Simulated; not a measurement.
PbHfO₃ (Pm-3m) from a database structure at its r2SCAN geometry, run in a PAW code at 2 levels of theory. Calculated for a static, non-magnetic cell.

The PBE+SOC input:
```yaml
crystal:
  lattice:
    - [4.1319948832, 0.0, 0.0]
    - [0.0, 4.1319948832, 0.0]
    - [0.0, 0.0, 4.1319948832]
  atoms:
    - { symbol: Hf, position: [0.5, 0.5, 0.5] }
    - { symbol: Pb, position: [0.0, 0.0, 0.0] }
    - { symbol: O, position: [0.0, 0.5, 0.5] }
    - { symbol: O, position: [0.5, 0.0, 0.5] }
    - { symbol: O, position: [0.5, 0.5, 0.0] }
kpoints:
  mp_grid: { grid: [6, 6, 6] }
  band_path:
    path:
      - [0.0, 0.0, 0.0]
      - [0.0, 0.5, 0.0]
      - [0.5, 0.5, 0.0]
      - [0.5, 0.5, 0.5]
      - [0.0, 0.0, 0.5]
    npoints: 1
hamiltonian:
  xc: pbe
scf:
  occupations: { method: fixed }
  n_extra_bands: 10
magnetization:
  noncollinear: true
  spin_orbit: true
output:
  forces: true
  stress: true
  eigenvalues: true
```

Main results, then, where recorded, the levels near the gap in eV from the Fermi energy (columns number the bands from 0), one row a point of the path (Γ, X, M, R, X):
```
Crystal: 5 atoms, lattice volume = 70.547 Å³
Symmetry: 48 space group operations + 48 with time reversal
Magnetic group: BNS 221.93 (UNI 1595)
```
```
Basis set: ecut = 420 eV, 1357 PW (Γ)
k-points: 20 of 216
SCF 1 converged in 10 iterations: F = -29391.992506 eV  dr2 = 1.92e-8
Free energy (F): -29391.992506 eV
Fermi energy:    11.480412 eV
--- Stress (GPa, compression-positive) ---
        4.029413       0.000000       0.000000
        0.000000       4.029413       0.000000
        0.000000       0.000000       4.029413
  P = ⅓ Tr σ = 4.0294 GPa (40.294 kbar)
```
```tsv
band_48	band_49	band_50	band_51	band_52	band_53	band_54	band_55	band_56	band_57	band_58	band_59	band_60	band_61	band_62	band_63
-0.997	-0.997	-0.985	-0.985	-0.664	-0.664	-0.266	-0.266	-0.266	-0.266	4.179	4.179	4.179	4.179	4.507	4.507
-1.568	-1.568	-1.223	-1.223	-0.532	-0.532	-0.331	-0.331	0.000	0.000	2.105	2.105	4.331	4.331	4.832	4.832
-2.075	-2.075	-2.072	-2.072	-1.513	-1.513	-0.969	-0.969	-0.036	-0.036	3.240	3.240	4.976	4.976	5.082	5.082
-3.898	-3.898	-3.898	-3.898	-0.074	-0.074	-0.056	-0.056	-0.056	-0.056	4.472	4.472	6.380	6.380	6.380	6.380
-1.568	-1.568	-1.223	-1.223	-0.532	-0.532	-0.331	-0.331	0.000	0.000	2.105	2.105	4.331	4.331	4.832	4.832
```

With PBE+SOC the gap is 2.11 eV and direct, at X.

**Question.** In the first input these blocks are replaced (the band path and keys that only write files left aside):
```yaml
kpoints:
  mp_grid: { grid: [4, 4, 4] }
hamiltonian:
  xc: hse06
scf:
  occupations: { method: fixed }
  n_extra_bands: 5
```
(magnetization left out)
What comes out?

**Answer.**
```
Basis set: ecut = 420 eV, 1357 PW (Γ)
k-points: 10 of 64
SCF 1 stopped early in 3 iterations: F = -29334.992656 eV  dr2 = 2.11e-4
Exchange kernel: α = 0.2500, screened, ω = 0.2079 Å⁻¹, Wigner–Seitz truncation, v(0) = 1037.4975 eV·Å³, q-mesh 4×4×4
SCF 2 stopped early in 7 iterations: F = -29338.274846 eV  dr2 = 8.85e-6
hybrid outer 1: dexx = +2.981e-2 eV, tail = 9.82e-4 eV
SCF 3 converged in 6 iterations: F = -29338.274099 eV  dr2 = 3.38e-10
hybrid outer 2: dexx = +2.818e-6 eV, tail = 1.45e-7 eV, Δε = 1.02e-2 eV
SCF 4 converged in 2 iterations: F = -29338.274098 eV  dr2 = 5.39e-10
hybrid outer 3: dexx = +2.624e-9 eV, tail = 1.64e-9 eV, Δε = 1.32e-4 eV, ΔF = 5.26e-29 eV/Å
Free energy (F): -29338.274098 eV
Fermi energy:    10.712482 eV
--- Stress (GPa, compression-positive) ---
        0.083761       0.000000       0.000000
        0.000000       0.083761       0.000000
        0.000000       0.000000       0.083761
  P = ⅓ Tr σ = 0.0838 GPa (0.838 kbar)
```
```tsv
band_24	band_25	band_26	band_27	band_28	band_29	band_30	band_31
-1.268	-1.268	-0.711	-0.711	-0.711	5.635	5.635	5.635
-2.115	-1.527	-0.736	-0.736	0.000	3.505	5.705	6.573
-2.389	-2.389	-1.551	-1.361	-0.202	5.616	5.717	5.717
-4.476	-4.476	-0.228	-0.228	-0.228	7.177	7.177	7.177
-2.115	-1.527	-0.736	-0.736	0.000	3.505	5.705	6.573
```
With HSE06 the gap is 3.50 eV and direct, at X. The mean stress, +0.1 GPa, is small, and the program warns that its thresholds are loose for a hybrid's stress.

Small level splittings and stresses of the hybrids carry the error of their coarser meshes.

Totals of different functionals, or with and without spin-orbit coupling, can't be compared.

Only the levels marked +SOC include spin-orbit coupling.

The meshes of the hybrids are coarse, so their gaps aren't converged to the digits shown.

Cost: 5 timed runs behind this (inputs of 5 atoms) needed 2 to 37 s of wall time each (median 10 s), on 4 threads of Arm Neoverse V1. For example: PBE band structure, 2 s; PBE relaxation, 4.1 s; r2SCAN relaxation, 10 s; HSE06 single point, 37 s. Launch command: `dft run input.yaml --threads 4 --pin off --max-ram 6451MiB --backend cpu --events-out ev --progress --plain --runs-dir out`. This isn't a like-for-like benchmark. The hosts were shared with other jobs. The program was a development build.
